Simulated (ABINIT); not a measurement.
# Cr (Im-3m) in ABINIT: reference runs

Aim: a first look at Cr with PBEsol, on the cell as given.

Everything below comes from runs of ABINIT 10.8.3 (patched build). Logs are shortened: lines on timing, memory, paths and dates and some standing lists are left out, and cuts for length are marked. The log counts tension as positive stress, the text compression.

### Step 1. The crystal as given

Symmetry: Im-3m, No. 229, cubic system. Conventional cell: a = 2.969 Å, b = 2.969 Å, c = 2.969 Å, α = 90.00°, β = 90.00°, γ = 90.00°. Cr (site symmetry m-3m) is surrounded by 8 Cr at 2.57 Å.

### Step 2. Single point, PBEsol, collinear spin, ferromagnetic start

Input file run.abi:

```
pp_dirpath "./"
pseudos "Cr.upf"

acell 4.8587547043 4.8587547043 4.8587547043
rprim
    -0.5773502692     0.5773502692     0.5773502692
     0.5773502692    -0.5773502692     0.5773502692
     0.5773502692     0.5773502692    -0.5773502692
ntypat 1
znucl 24
natom 1
typat 1
xcart
     0.0000000000     0.0000000000     0.0000000000 Angstrom

ecut 47.0

kptopt 1
ngkpt 12 12 12
nshiftk 1
shiftk 0.0 0.0 0.0

ixc -116133

nband 12
occopt 3
tsmear 0.00183747

nsppol 2
spinat
     0.0000000000     0.0000000000     3.0000000000

nstep 100
tolvrs 1.0e-10

iomode 3
prtwf 0
prteig 0
prtebands 0
prtden 1
prtvha 1
prtvclmb 1
prtpot 1
```

Potentials or basis: PseudoDojo NC SR PBEsol v0.4.1 standard.

Run with:

```sh
$ abinit run.abi > log 2>&1
```

run.abo:

```text
.Version 10.8.3 of ABINIT
 Symmetries : space group Im -3 m (#229); Bravais cI (body-center cubic)
================================================================================
 Values of the parameters that define the memory need of the present run
     intxc =       0    ionmov =       0      iscf =       7    lmnmax =       6
     lnmax =       6     mgfft =      30  mpssoang =       3    mqgrid =    3001
     natom =       1  nloc_mem =       1    nspden =       2   nspinor =       1
    nsppol =       2      nsym =      48    n1xccc =    2501    ntypat =       1
    occopt =       3   xclevel =       2
       mpw =        1400          nfft =       27000          nkpt =          72
================================================================================
================================================================================

--------------------------------------------------------------------------------
------------- Echo of variables that govern the present computation ------------
--------------------------------------------------------------------------------
 -outvars: echo values of preprocessed input variables --------
            acell      4.8587547043E+00  4.8587547043E+00  4.8587547043E+00 Bohr
              amu      5.19961000E+01
             ecut      4.70000000E+01 Hartree
                       outvar_i_n : Printing only first  50 k-points.
              ixc     -116133
                       outvar_i_n : Printing only first  50 k-points.
         kptrlatt       12    0    0      0   12    0      0    0   12
          kptrlen      5.83050565E+01
            natom           1
            nband          12
            ngfft          30      30      30
             nkpt          72
           nspden           2
           nsppol           2
            nstep         100
             nsym          48
           ntypat           1
                       prtocc : prtvol=0, do not print more k-points.
                       1.000000  1.000000  1.000000  1.000000  1.000000  1.000000
                       1.000000  0.000000  0.000000  0.000000  0.000000  0.000000
                       1.000000  1.000000  1.000000  1.000000  1.000000  1.000000
                       1.000000  0.000000  0.000000  0.000000  0.000000  0.000000
                       1.000000  1.000000  1.000000  1.000000  1.000000  1.000000
                       1.000000  0.000000  0.000000  0.000000  0.000000  0.000000
[... 92 lines left out ...]
                       1.000000  1.000000  1.000000  1.000000  1.000000  1.000000
                       1.000000  0.000000  0.000000  0.000000  0.000000  0.000000
                       prtocc : prtvol=0, do not print more k-points.
           occopt           3
        prtebands           0
           prteig           0
           prtpot           1
         prtvclmb           1
           prtvha           1
            prtwf           0
            rprim     -5.7735026920E-01  5.7735026920E-01  5.7735026920E-01
                       5.7735026920E-01 -5.7735026920E-01  5.7735026920E-01
                       5.7735026920E-01  5.7735026920E-01 -5.7735026920E-01
          spgroup         229
           spinat      0.0000000000E+00  0.0000000000E+00  3.0000000000E+00
           tolvrs      1.00000000E-10
           tsmear      1.83747000E-03 Hartree
            typat      1
                       outvars : Printing only first  50 k-points.
            znucl       24.00000

================================================================================

 chkinp: Checking input parameters for consistency.

================================================================================
== DATASET  1 ==================================================================

--- !DatasetInfo
iteration_state: {dtset: 1, }
dimensions: {natom: 1, nkpt: 72, mband: 12, nsppol: 2, nspinor: 1, nspden: 2, mpw: 1400, }
cutoff_energies: {ecut:  47.0, pawecutdg:  -1.0, }
electrons: {nelect:   1.40000000E+01, charge:   0.00000000E+00, occopt:   3.00000000E+00, tsmear:   1.83747000E-03, }
meta: {optdriver: 0, ionmov: 0, optcell: 0, iscf: 7, paral_kgb: 0, }
...

 Real(R)+Recip(G) space primitive vectors, cartesian coordinates (Bohr,Bohr^-1):
 R(1)= -2.8052033  2.8052033  2.8052033  G(1)=  0.0000000  0.1782402  0.1782402
 R(2)=  2.8052033 -2.8052033  2.8052033  G(2)=  0.1782402  0.0000000  0.1782402
 R(3)=  2.8052033  2.8052033 -2.8052033  G(3)=  0.1782402  0.1782402  0.0000000
 Unit cell volume ucvol=  8.8298440E+01 bohr^3
 Angles (23,13,12)=  1.09471221E+02  1.09471221E+02  1.09471221E+02 degrees

 getcut: wavevector=  0.0000  0.0000  0.0000  ngfft=  30  30  30
         ecut(hartree)=     47.000   => boxcut(ratio)=   2.00070

--- Pseudopotential description ------------------------------------------------
- pspini: atom type   1  psp file is ./Cr.upf
12 -116133 2 -1 1638                          pspcod,pspxc,lmax,lloc,mmax
     nproj     2     2     2

   2.41540608E+02                                ecore*ucvol(ha*bohr**3)
--------------------------------------------------------------------------------

================================================================================

--- !BeginCycle
iteration_state: {dtset: 1, }
solver: {iscf: 7, nstep: 100, nline: 4, wfoptalg: 0, }
tolerances: {tolvrs: 1.00E-10, }
...

     iter   Etot(hartree)      deltaE(h)  residm     vres2   difmagsph maxmagsph
 ETOT  1  -88.720371685943    -8.872E+01 3.065E-01 8.727E+02 8.933E-01 8.933E-01
 ETOT  2  -88.649105298686     7.127E-02 4.159E-02 1.515E+03 9.249E-04 8.924E-01
 ETOT  3  -88.890576214823    -2.415E-01 6.523E-03 1.338E+01 5.264E-01 3.660E-01
 ETOT  4  -88.893958843034    -3.383E-03 5.769E-04 6.588E-01 1.997E-01 1.663E-01
 ETOT  5  -88.894495670242    -5.368E-04 3.818E-04 1.291E-01 1.164E-01 4.992E-02
 ETOT  6  -88.894557610150    -6.194E-05 2.721E-04 3.224E-02 4.469E-02 5.231E-03
 ETOT  7  -88.894562901663    -5.292E-06 4.183E-04 6.494E-04 3.363E-03 1.869E-03
 ETOT  8  -88.894563066169    -1.645E-07 3.537E-04 3.372E-05 2.060E-03 1.916E-04
 ETOT  9  -88.894563071984    -5.815E-09 5.524E-04 1.232E-07 1.588E-04 3.273E-05
 ETOT 10  -88.894563072025    -4.093E-11 3.833E-04 4.127E-09 3.616E-05 3.422E-06
 ETOT 11  -88.894563072026    -7.816E-13 5.428E-04 2.648E-11 4.488E-06 1.066E-06

 At SCF step   11       vres2   =  2.65E-11 < tolvrs=  1.00E-10 =>converged.

 Cartesian components of stress tensor (hartree/bohr^3)
  sigma(1 1)=  1.09944801E-03  sigma(3 2)=  0.00000000E+00
  sigma(2 2)=  1.09944801E-03  sigma(3 1)=  0.00000000E+00
  sigma(3 3)=  1.09944801E-03  sigma(2 1)=  0.00000000E+00

--- !ResultsGS
iteration_state: {dtset: 1, }
comment   : Summary of ground state results
lattice_vectors:
- [ -2.8052033,   2.8052033,   2.8052033, ]
- [  2.8052033,  -2.8052033,   2.8052033, ]
- [  2.8052033,   2.8052033,  -2.8052033, ]
lattice_lengths: [   4.85875,    4.85875,    4.85875, ]
lattice_angles: [109.471, 109.471, 109.471, ] # degrees, (23, 13, 12)
lattice_volume:   8.8298440E+01
convergence: {deltae: -7.816E-13, res2:  2.648E-11, residm:  5.428E-04, diffor: null, }
etotal    :  -8.88945631E+01
entropy   :   0.00000000E+00
fermie    :   4.21766300E-01
cartesian_stress_tensor: # hartree/bohr^3
- [  1.09944801E-03,   0.00000000E+00,   0.00000000E+00, ]
- [  0.00000000E+00,   1.09944801E-03,   0.00000000E+00, ]
- [  0.00000000E+00,   0.00000000E+00,   1.09944801E-03, ]
pressure_GPa:  -3.2347E+01
xred      :
- [  0.0000E+00,   0.0000E+00,   0.0000E+00, Cr]
cartesian_forces: # hartree/bohr
- [ -0.00000000E+00,  -0.00000000E+00,  -0.00000000E+00, ]
force_length_stats: {min:   0.00000000E+00, max:   0.00000000E+00, mean:   0.00000000E+00, }
...

 Integrated electronic and magnetization densities in atomic spheres:
 ------------------------------------------------------------------------------------------------------------
 Radius=ratsph(iatom), smearing ratsm=  0.0000. Diff(up-dn)=approximate z local magnetic moment.
    Atom    Radius    up_density   dn_density  Total(up+dn)  Diff(up-dn)
    1 Cr   2.00000     5.864670     5.864671     11.729341    -0.000001
 ------------------------------------------------------------------------------------------------------------
  Sum:                 5.864670     5.864671     11.729341    -0.000001
 Total magnetization (from the atomic spheres):               -0.000001
 Total magnetization (exact up - dn):                         -0.000001

================================================================================

 ----iterations are completed or convergence reached----

 Mean square residual over all n,k,spin=   46.848E-08; max=  54.282E-05
 reduced coordinates (array xred) for    1 atoms
       0.000000000000      0.000000000000      0.000000000000
 rms dE/dt=  0.0000E+00; max dE/dt=  0.0000E+00; dE/dt below (all hartree)
    1       0.000000000000      0.000000000000      0.000000000000

 cartesian coordinates (angstrom) at end:
    1      0.00000000000000     0.00000000000000     0.00000000000000

 cartesian forces (hartree/bohr) at end:
    1     -0.00000000000000    -0.00000000000000    -0.00000000000000
 frms,max,avg= 0.0000000E+00 0.0000000E+00   0.000E+00  0.000E+00  0.000E+00 h/b

 cartesian forces (eV/Angstrom) at end:
    1     -0.00000000000000    -0.00000000000000    -0.00000000000000
 frms,max,avg= 0.0000000E+00 0.0000000E+00   0.000E+00  0.000E+00  0.000E+00 e/A
 length scales=  4.858754704300  4.858754704300  4.858754704300 bohr
              =  2.571142261139  2.571142261139  2.571142261139 angstroms
 Fermi (or HOMO) energy (hartree) =   0.42177   Average Vxc (hartree)=  -0.48986
 Magnetization (Bohr magneton)=  9.11211229E-07
 Total spin up =  6.99999954E+00   Total spin down =  7.00000046E+00
 Eigenvalues (hartree) for nkpt=  72  k points, SPIN UP:
 kpt#   1, nband= 12, wtk=  0.00058, kpt=  0.0000  0.0000  0.0000 (reduced coord)
  -2.21051   -1.14723   -1.14723   -1.14723    0.14808    0.39623    0.39623    0.39623
   0.45956    0.45956    1.20655    1.20655
      occupation numbers for kpt#   1
   1.00000    1.00000    1.00000    1.00000    1.00000    1.00000    1.00000    1.00000
   0.00000    0.00000    0.00000    0.00000
 prteigrs : prtvol=0 or 1, do not print more k-points.

 Eigenvalues (hartree) for nkpt=  72  k points, SPIN DOWN:
 kpt#   1, nband= 12, wtk=  0.00058, kpt=  0.0000  0.0000  0.0000 (reduced coord)
  -2.21051   -1.14723   -1.14723   -1.14723    0.14808    0.39623    0.39623    0.39623
   0.45956    0.45956    1.20655    1.20655
      occupation numbers for kpt#   1
   1.00000    1.00000    1.00000    1.00000    1.00000    1.00000    1.00000    1.00000
   0.00000    0.00000    0.00000    0.00000
 prteigrs : prtvol=0 or 1, do not print more k-points.

--- !EnergyTerms
iteration_state     : {dtset: 1, }
comment             : Components of total free energy in Hartree
kinetic             :  3.81573411745363E+01
hartree             :  1.90380232833211E+01
xc                  : -1.29964091981820E+01
Ewald energy        : -6.35684539175657E+01
psp_core            :  2.73550255069490E+00
local_psp           : -6.58496163183521E+01
non_local_psp       : -6.41070793419769E+00
internal            : -8.88943203597451E+01
'-kT*entropy'       : -2.42712280988393E-04
total_energy        : -8.88945630720261E+01
total_energy_eV     : -2.41894429092062E+03
band_energy         : -9.29895575854576E+00
...

 Cartesian components of stress tensor (hartree/bohr^3)
  sigma(1 1)=  1.09944801E-03  sigma(3 2)=  0.00000000E+00
  sigma(2 2)=  1.09944801E-03  sigma(3 1)=  0.00000000E+00
  sigma(3 3)=  1.09944801E-03  sigma(2 1)=  0.00000000E+00

-Cartesian components of stress tensor (GPa)         [Pressure= -3.2347E+01 GPa]
- sigma(1 1)=  3.23468773E+01  sigma(3 2)=  0.00000000E+00
- sigma(2 2)=  3.23468773E+01  sigma(3 1)=  0.00000000E+00
- sigma(3 3)=  3.23468773E+01  sigma(2 1)=  0.00000000E+00

== END DATASET(S) ==============================================================
================================================================================

 -outvars: echo values of variables after computation  --------
            acell      4.8587547043E+00  4.8587547043E+00  4.8587547043E+00 Bohr
           etotal     -8.8894563072E+01
            fcart     -0.0000000000E+00 -0.0000000000E+00 -0.0000000000E+00
            rprim     -5.7735026920E-01  5.7735026920E-01  5.7735026920E-01
                       5.7735026920E-01 -5.7735026920E-01  5.7735026920E-01
                       5.7735026920E-01  5.7735026920E-01 -5.7735026920E-01
           strten      1.0994480110E-03  1.0994480110E-03  1.0994480110E-03
                       0.0000000000E+00  0.0000000000E+00  0.0000000000E+00
 Calculation completed.
```

It took 51 s on 1 thread of Arm Neoverse V2, shared host; peak memory 0.09 GiB.

What came out:

```yaml
Free_energy: -2418.9443 eV
Pressure: -32.3 GPa
Band_gap_on_the_k_mesh: none (metal or under the smearing width)
Net_moment: 0.00 μB per cell
Valence_electrons_inside_the_program's_atomic_spheres: Cr 11.73 (radii [1.0584] Å)
```

Caveat: the starting moments collapsed, and a magnetic state may lie lower; the pressure on the cell as given is tens of GPa.
